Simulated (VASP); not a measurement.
Nb2N: relaxation of cell and atoms with PBEsol

The system is Nb2N.

```
Nb N
1.0
     3.15742    0.00000    0.00000
    -1.57871    2.73441    0.00000
     0.00000    0.00000    4.85669
Nb N
2 1
Direct
  0.33333 0.66667 0.74758
  0.66667 0.33333 0.25242
  0.00000 0.00000 0.50000
```

The cell comes from a database or a generator and needn't be the stable form of this composition.

```json
{
  "Program": "VASP 6.6.1",
  "Task": "relaxation of cell and atoms",
  "Functional": "PBEsol",
  "Potentials or basis": "VASP PAW PBE potentials, release 64 (Nb_sv, N)",
  "Cutoff": "600 eV",
  "k mesh": "10 × 10 × 6",
  "Occupations": "fermi-dirac, width 0.05 eV",
  "Spin": "no spin polarisation",
  "Further INCAR settings": "ALGO = Fast; EDIFF = 1e-06; IBRION = 2; EDIFFG = -0.02; NSW = 40; ISIF = 3"
}
```

```json
{
  "Relaxed volume": "13.42 Å³/atom",
  "Relaxed cell": "a = 3.113 Å, b = 3.113 Å, c = 4.796 Å, α = 90.00°, β = 90.00°, γ = 120.00°",
  "Space group after relaxing (to 0.05 Å)": "P-3m1 (No. 164)",
  "Energy gained by relaxing": "20.9 meV/atom",
  "Ionic steps": "6",
  "Pressure after relaxing": "-0.1 GPa",
  "Band gap on the k mesh": "none (metal or under the smearing width)"
}
```

Forces in eV/Å, atoms in the order of the input:
```
Nb   0.000  0.000 -0.002
Nb   0.000  0.000  0.002
N    0.000  0.000  0.000
```

Step by step:
```tsv
step	energy change (eV)	largest force (eV/Å)	pressure (GPa)	volume (Å³)
1	0.0000	0.5060	-10.74	41.93
2	0.3353	1.6894	34.65	36.50
3	-0.0626	0.0429	-0.66	40.30
4	-0.0627	0.0084	0.12	40.22
5	-0.0627	0.0215	-0.10	40.25
6	-0.0627	0.0022	-0.12	40.26
```

Final structure:
```
CELL_PARAMETERS angstrom
3.11323 0.00000 0.00000
-1.55661 2.69614 0.00000
0.00000 0.00000 4.79640
ATOMIC_POSITIONS crystal
Nb 0.33333 0.66667 0.74609
Nb 0.66667 0.33333 0.25391
N 0.00000 0.00000 0.50000
```

Levels at points of the mesh, in eV from the Fermi level:
```csv
k point,band 12,band 13,band 14,band 15,band 16,band 17,band 18,band 19
"(0.00, 0.00, 0.00)",-5.99,-3.25,-0.42,-0.36,-0.36,0.12,0.12,0.75
"(0.50, 0.00, 0.00)",-5.88,-4.11,-2.01,-0.85,1.71,2.09,3.28,3.29
"(0.00, 0.00, 0.50)",-6.15,-1.97,-1.79,-1.15,-1.15,1.85,1.85,2.00
"(0.50, 0.00, 0.50)",-5.82,-3.01,-1.50,-1.24,0.42,0.81,2.57,2.95
```

Wall time 16 min on 1 thread of AMD EPYC 7R43 64-Core Processor (Zen 3), on a shared host, peak memory 0.19 GiB.

Caveat: the PAW data sets were made with another functional, which shifts forces and pressure a little.
